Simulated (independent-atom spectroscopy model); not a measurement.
# NaGaO₂: neutron scattering length density

Material: NaGaO₂, density 3.947 g/cm³ (from a cell in the Crystallography Open Database). Computed from tabulated neutron scattering lengths and cross sections; absorption goes as the wavelength, and magnetic scattering is left out.

Input settings:

```yaml
task: "neutron"
elements: ["Na", "Ga", "O"]
counts: [1, 1, 2]
density: 3.947   # g/cm^3
wavelength: 1.54   # A
hydrogen: "none present"
```

Wavelength 1.54 Å.

```
Scattering length density                                : 4.29 × 10⁻⁶ Å⁻²
Critical q                                               : 0.0147 Å⁻¹
Absorption coefficient                                   : 0.0535 cm⁻¹
Incoherent coefficient                                   : 0.0339 cm⁻¹
N × coherent cross section (no crystal structure)        : 0.320 cm⁻¹
1/e length, absorption and incoherent                    : 114 mm
X-ray scattering length density at Cu Kα (rₑNΣf₁, Henke) : 30.6 × 10⁻⁶ Å⁻²
```
